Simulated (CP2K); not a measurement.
## YN under changes of volume

One of the cells (18.567 Å³/atom); the others are scaled copies at fixed shape and fractional positions:

```
Y N
1.0
     3.74483    0.00000    0.00000
     1.87241    3.24312    0.00000
     1.87241    1.08104    3.05764
Y N
1 1
Cartesian
  0.0000 0.0000 0.0000
  1.8724 1.0810 0.7644
```

The cell comes from a database or a generator and needn't be the stable form of this composition.

* Program: CP2K 2026.2
* Functional: LDA
* Potentials or basis: GTH_POTENTIALS Y GTH-PADE-q11, N GTH-PADE-q5; TZVP-MOLOPT-PBE-GTH basis
* Density cutoff: 6123 eV
* k mesh: 9 × 9 × 9
* Occupations: fermi-dirac, width 0.05 eV
* Spin: no spin polarisation

| volume (Å³/atom) | energy over the lowest point (meV/atom) | pressure (GPa) | gap on the mesh (eV) |
| --- | --- | --- | --- |
| 17.453 | 0.00 | -0.6 | 2.19 |
| 17.825 | 4.27 | -3.1 | 2.14 |
| 18.196 | 14.11 | -5.4 | 2.09 |
| 18.567 | 28.98 | -7.4 | 2.04 |
| 18.939 | 48.47 | -9.3 | 1.99 |
| 19.310 | 71.95 | -11.0 | 1.95 |
| 19.681 | ? | ? | ? |

Problem. What does the run at 19.681 Å³/atom give?

Solution. Energy over the lowest point 99.11 meV/atom; pressure -12.5 GPa; gap on the mesh 1.90 eV.

Worked out: A Birch-Murnaghan fit of order 3 (a polynomial in V^(-2/3)) to the other rows has its minimum at 17.38 Å³/atom, just outside them, with B0 = V·E''(V) = 128 GPa and B' = 4.0. It gives 99.12 meV/atom at 19.681 Å³/atom, against the run's 99.11, and -dE/dV = -12.5 GPa, against -12.5. A straight line through the other rows of the gap, of slope -2.4 eV per unit of ln V, extrapolates to 1.90 eV, against the run's 1.90.

Energies are extrapolated to zero smearing.

Caveats: an odd mesh through Γ misses points on the zone boundary, where band edges often lie; the basis of atomic orbitals isn't converged, which shifts pressures, moduli and gaps. Spin-orbit coupling on Y is left out.

Cost: 7 timed runs behind this (LDA single point; inputs of 2 atoms) needed 64 to 87 s of wall time each (median 68 s), on one thread of Arm Neoverse V1. Launch command: `OMP_NUM_THREADS=1 cp2k.psmp -i yn_eos.inp -o yn_eos.out`. The hosts were shared with other jobs, which can slow a run.
